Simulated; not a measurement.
BaN2O6: field gradients at two levels of theory

Cell: an entry of the Crystallography Open Database (COD), ions relaxed with PBE at fixed cell.

```cif
data_structure
_symmetry_space_group_name_H-M 'P 1'
_symmetry_Int_Tables_number 1
_cell_length_a 8.1260
_cell_length_b 8.1260
_cell_length_c 8.1260
_cell_angle_alpha 90.000
_cell_angle_beta 90.000
_cell_angle_gamma 90.000
_cell_volume 536.58
loop_
_atom_site_label
_atom_site_type_symbol
_atom_site_fract_x
_atom_site_fract_y
_atom_site_fract_z
_atom_site_occupancy
Ba1 Ba 0.00012 0.00012 0.00012 1
Ba2 Ba 0.49988 0.99988 0.50012 1
Ba3 Ba 0.50012 0.49988 0.99988 1
Ba4 Ba 0.99988 0.50012 0.49988 1
N5 N 0.35187 0.35187 0.35187 1
N6 N 0.14813 0.64813 0.85187 1
N7 N 0.85187 0.14813 0.64813 1
N8 N 0.64813 0.85187 0.14813 1
N9 N 0.64755 0.64755 0.64755 1
N10 N 0.85245 0.35245 0.14755 1
N11 N 0.14755 0.85245 0.35245 1
N12 N 0.35245 0.14755 0.85245 1
O13 O 0.28553 0.29122 0.47857 1
O14 O 0.21447 0.70878 0.97857 1
O15 O 0.78553 0.20878 0.52143 1
O16 O 0.71447 0.79122 0.02143 1
O17 O 0.47857 0.28553 0.29122 1
O18 O 0.97857 0.21447 0.70878 1
O19 O 0.52143 0.78553 0.20878 1
O20 O 0.02143 0.71447 0.79122 1
O21 O 0.29122 0.47857 0.28553 1
O22 O 0.70878 0.97857 0.21447 1
O23 O 0.20878 0.52143 0.78553 1
O24 O 0.79122 0.02143 0.71447 1
O25 O 0.71371 0.70843 0.52085 1
O26 O 0.78629 0.29157 0.02085 1
O27 O 0.21371 0.79157 0.47915 1
O28 O 0.28629 0.20843 0.97915 1
O29 O 0.52085 0.71371 0.70843 1
O30 O 0.02085 0.78629 0.29157 1
O31 O 0.47915 0.21371 0.79157 1
O32 O 0.97915 0.28629 0.20843 1
O33 O 0.70843 0.52085 0.71371 1
O34 O 0.29157 0.02085 0.78629 1
O35 O 0.79157 0.47915 0.21371 1
O36 O 0.20843 0.97915 0.28629 1
```

Atoms are numbered from 1 in the order listed; like atoms form one site, named after its first atom.

First run. Method: Kohn–Sham DFT, PBE, plane waves and PAW, scalar-relativistic, 420 eV cutoff, Γ-centred 3×3×3 k-points, Fermi–Dirac smearing 0.02 eV.

```tsv
site	atom	V_zz (10²¹ V/m²)	η
Ba	1	-2.19	0.00
N	5	-1.13	0.00
O	13	20.7	0.71
```

Second run. The same atoms and settings, except that the functional is r2SCAN and the cutoff is 500 eV.

Problem. Given the first result, estimate the second.

Solution. 

| site | atom | V_zz | η | change of V_zz |
| --- | --- | --- | --- | --- |
| Ba | 1 | -2.32 | 0.00 | -0.13 |
| N | 5 | -0.38 | 0.00 | +0.75 |
| O | 13 | 21.6 | 0.73 | +0.89 |

The largest change of V_zz is on O, from 20.7 to 21.6. In per cent, |V_zz| changes by +6 on Ba, -66 on N, +4 on O (all sites that start above 0.5).

Without spin–orbit coupling (the program notes it for Ba) the gradients can shift by some per cent, and by up to a factor of two, as the program warns. The database positions were far from equilibrium, so the relaxed structure may not be the compound's real one.
For the second run: The largest force is 0.6 eV/Å, so the atoms aren't at the calculated equilibrium and relaxing them would move these values.

Timing: of two timed runs behind this (inputs of 36 atoms), the shorter took 47 s of wall time and the longer 92 s, on one thread of AMD EPYC 9R45 (Zen 5). Launch command: `dft run input.yaml --threads 1 --pin off --max-ram 3072MiB --backend cpu --events-out ev --progress --plain --runs-dir out`. The hosts were shared with other jobs. The program was a development build.
